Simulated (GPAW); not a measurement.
Runs of GPAW 26.7.0 on AlRh. It takes space group Pm-3m (No. 221, cubic). The conventional cell has a = 2.977 Å, b = 2.977 Å, c = 2.977 Å, α = 90.00°, β = 90.00°, γ = 90.00°. Rh (site symmetry m-3m) is surrounded by 8 Al at 2.58 Å. Around Al (site symmetry m-3m) lie 8 Rh at 2.58 Å. The cell comes from a database or a generator and needn't be the stable form of this composition.

| task | level | potentials or basis | cell | optimizer | fmax | max steps | convergence | band path | gap on the mesh (eV) | pressure (GPa) | relaxed volume (Å³/atom) |
| --- | --- | --- | --- | --- | --- | --- | --- | --- | --- | --- | --- |
| relaxation of cell and atoms | PBEsol+D3(BJ) | PAW data sets generated in the run's folder for this functional, pw | relaxed | BFGS | 0.02 eV/Å | 60 | density=1e-05 forces=0.0001 | - | none | 0.1 | 12.85 |
| band structure | revPBE | the program's PAW data sets (release 1.2.1) made for this functional, pw | as given | - | - | - | - | GXMGRX,MR | - | 9.5 | - |
| band structure | BLYP | PAW data sets generated in the run's folder for this functional, pw | as given | - | - | - | - | GXMGRX,MR | - | (b) | - |
| relaxation of cell and atoms | PBEsol+D4 | PAW data sets generated in the run's folder for this functional, pw | relaxed | BFGS | 0.02 eV/Å | 60 | density=1e-05 forces=0.0001 | - | none | 0.0 | 12.99 |
| relaxation of cell and atoms | PBEsol | PAW data sets generated in the run's folder for this functional, pw | relaxed | BFGS | 0.02 eV/Å | 60 | density=1e-05 forces=0.0001 | - | none | 0.0 | (a) |

Alike in all rows: no spin polarisation; k mesh 9 × 9 × 9; cutoff (eV) 600; smearing fermi-dirac 0.05 eV.

Q: Estimate the missing entries.

A: (a) 13.24; (b) 12.8.

Caveats: the real-space grid changes only in steps as the cell moves (some runs); pairwise dispersion overbinds metals, which lowers pressure and volume (some runs).

A k mesh can miss the band edges, and the runs leave out spin-orbit coupling on Rh.

A gap of «none» marks a metal or a gap under the smearing width.

Runs at the PBE level aren't shown here.

Wall time of the runs with 2 atoms in the input: revPBE band structure, 38 s; PBEsol cell relaxation, 41 s; PBEsol+D3(BJ) cell relaxation, 44 s; PBEsol+D4 cell relaxation, 47 s; BLYP band structure, 51 s. They ran on one thread of Arm Neoverse V1. The times give a sense of scale, and aren't a controlled comparison. The hosts were shared with other jobs.
